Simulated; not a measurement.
CsH, one cell by several methods

```yaml
crystal:
  lattice:
    - [0.00000, 3.18800, 3.18800]
    - [3.18800, 0.00000, 3.18800]
    - [3.18800, 3.18800, 0.00000]
  atoms:
    - { symbol: Cs, position: [0.00000, 0.00000, 0.00000] }
    - { symbol: H, position: [0.50000, 0.50000, 0.50000] }
```

Atom numbers follow the list: Cs1, H2.

The cell is COD entry 9008622, as deposited and not checked against the literature; nothing was relaxed.

No spin–orbit coupling, which matters for the heavy atoms here.

All numbers are computed: DFT, PBE, PAW with the program's default frozen-core files, scalar-relativistic; DFT, PBE, all-electron PAW with datasets made for the crystal, scalar-relativistic; DFT, PBE, all-electron LAPW, scalar-relativistic.

For PAW: a Γ-centred 8×8×8 k mesh, Fermi–Dirac smearing of 0.03 eV, cutoff 420 eV, no spin polarisation. The crystal-made all-electron datasets (AE datasets) take a cutoff of 180 eV at this cell. LAPW targets a basis error of 0.5 meV/atom. The runs share mesh, smearing and spin set-up. Plane-wave (PAW) pressures include the program's estimate of the Pulay term.

Stress and pressure are positive in compression.

Levels count from the top of the valence band.

| quantity | PAW | AE datasets | LAPW |
| --- | --- | --- | --- |
| pressure (GPa) | 0.26 | 0.26 | 0.26 |
| band gap (eV) | 2.330 | 2.330 | 2.329 |
| highest filled level at Γ (eV) | -1.689 | -1.689 | -1.689 |
| lowest empty level at Γ (eV) | 5.240 | 5.240 | 5.240 |
| highest filled level at X (eV) | -1.137 | -1.137 | -1.137 |
| lowest empty level at X (eV) | 3.212 | 3.212 | 3.211 |
| highest filled level at K (eV) | -0.753 | -0.753 | -0.753 |
| lowest empty level at K (eV) | 3.503 | 3.503 | 3.502 |

Timing: 3 timed runs behind this (inputs of 2 atoms) needed 6.6 to 11 s of wall time each, on one thread of Arm Neoverse V1. Launch command: `dft run input.yaml --threads 1 --pin off --max-ram 2048MiB --backend cpu --events-out ev --progress --plain --runs-dir out`. The hosts were shared, so the times are rough. The program was a development build.
